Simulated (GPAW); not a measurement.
Runs of GPAW 26.7.0 on Al2Cu. The structure is tetragonal, space group I4/mmm (No. 139). The conventional cell has a = 4.061 Å, b = 4.061 Å, c = 5.702 Å, α = 90.00°, β = 90.00°, γ = 90.00°. Around Cu (site symmetry 4/mmm) lie 8 Al at 2.48 Å. Al (site symmetry -4m2) has 4 Cu at 2.48 Å and 2 Al at 2.85 Å as nearest neighbours. The cell comes from a database or a generator and needn't be the stable form of this composition.

```tsv
level	gap on the mesh (eV)	pressure (GPa)	relaxed volume (Å³/atom)
PBEsol+D3(BJ)	none	-0.1	15.21
PBEsol+D3	none	-0.1	(b)
PBEsol+D3(BJ)+ATM	none	-0.1	15.29
PBEsol	none	-0.1	(a)
PBEsol+D4	none	-0.1	15.42
```

Alike in all rows: task relaxation of cell and atoms; potentials or basis PAW data sets generated in the run's folder for this functional, pw; no spin polarisation; cell relaxed; k mesh 8 × 8 × 8; cutoff (eV) 600; smearing fermi-dirac 0.05 eV.

Task: Estimate the missing entries.

Result: (a) 15.73; (b) 15.30.

Caveats: with this Cu data set, volumes or pressures lay over 1.5 % or 2 GPa off other programs in two to four cells of ten; the real-space grid changes only in steps as the cell moves; pairwise dispersion overbinds metals, which lowers pressure and volume (some runs).

A gap of «none» marks a metal or a gap under the smearing width.

Time and hardware: 5 timed runs behind this (inputs of 3 atoms) took 2.7 to 6.9 min of wall time each (median 3.6 min), on one thread of Arm Neoverse V1. Among them: PBEsol cell relaxation, 2.7 min; PBEsol+D3 cell relaxation, 3 min; PBEsol+D3(BJ) cell relaxation, 3.6 min; PBEsol+D4 cell relaxation, 6.9 min. This isn't a like-for-like benchmark. The hosts were shared with other jobs, which can slow a run.
